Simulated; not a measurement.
Run this with the Python package of the program (0.2.0) and show what comes out.

The script, `restart.py`:
```python
import argparse
import warnings

import dft as az

warnings.simplefilter("ignore", az.DeckWarning)

lattice = az.Lattice.of(
    (0.0, 2.92, 2.92),
    (2.92, 0.0, 2.92),
    (2.92, 2.92, 0.0),
)
sites = [
    ("Cu", (0.25, 0.25, 0.25)),
    ("Cu", (0.5, 0.5, 0.5)),
    ("Se", (0.0, 0.0, 0.0)),
]
cu2se = az.Crystal(lattice=lattice)
for symbol, position in sites:
    cu2se = cu2se.atom(symbol, position)

parser = argparse.ArgumentParser()
parser.add_argument("stage", choices=["scf", "bands"])
stage = parser.parse_args().stage
calculation = (
    cu2se.calculation()
    .kpoints(mesh=(5, 5, 5))
    .functional("pbe")
    .occupations("fermi_dirac", width=0.01)
)
if stage == "scf":
    summary = calculation.checkpoint(write="state").run(threads=1).report
    print(f"F = {summary['free_energy_ev']:.5f} eV after {summary['n_iterations']} iterations, saved")
else:
    points = {"K": (-0.375, 0.0, 0.375), "G": (0.0, 0.0, 0.0), "L": (0.0, 0.0, 0.5), "W": (-0.5, -0.25, 0.25), "X": (-0.5, -0.5, 0.0)}
    outcome = calculation.checkpoint(read="state", post_process_only=True).band_structure(list(points.values()), intervals=1).run(threads=1)
    bands = outcome.band_structure()
    for label, levels in zip(points, bands.channels[0].eigenvalues_ev - bands.fermi_energy_ev):
        print(f"{label:3s}", " ".join(f"{e:7.3f}" for e in levels if abs(e) < 6))
```

```console
$ python restart.py scf
F = -18719.25145 eV after 8 iterations, saved
```

```console
$ python restart.py bands
K    -5.856  -5.109  -4.108  -3.368  -2.896  -2.797  -2.747  -2.522  -1.747  -1.578  -1.520  -1.463  -1.228   1.180   4.429
G    -4.148  -4.148  -4.148  -3.093  -3.093  -2.241  -2.241  -2.241  -1.605  -1.536  -1.536  -0.106  -0.106  -0.106   5.443   5.443   5.443
L    -4.323  -4.323  -3.035  -2.948  -2.948  -2.211  -2.211  -1.597  -1.597  -1.511  -0.092  -0.092   0.928   4.006   4.006   4.692
W    -5.647  -4.997  -4.635  -3.391  -2.908  -2.901  -2.762  -2.345  -1.767  -1.627  -1.591  -1.472  -1.429   2.697   4.018   4.862
X    -3.897  -3.897  -3.513  -3.247  -2.797  -2.797  -2.587  -1.921  -1.682  -1.585  -1.449  -1.449   0.013   3.701
```

Absolute energies stand on the zero of these potentials, so only differences at equal settings mean something. A total without «per atom» is that of the cell as typed. No spin polarisation was allowed. For a metal this k-point mesh is coarse: on a finer one energies can move by several to tens of meV an atom and pressures by half a GPa or more, differences at one mesh by less. The starting cell is as deposited in a crystallographic database; the results hold for this polymorph, which needn't be the stable one. Levels are Kohn-Sham eigenvalues on this mesh, without spin-orbit coupling. It ran for 4.9 s on 1 thread of Arm Neoverse V1, on a shared host, peak memory 0.36 GiB.

(Lines on the test bed's own set-up are left out of the output.)
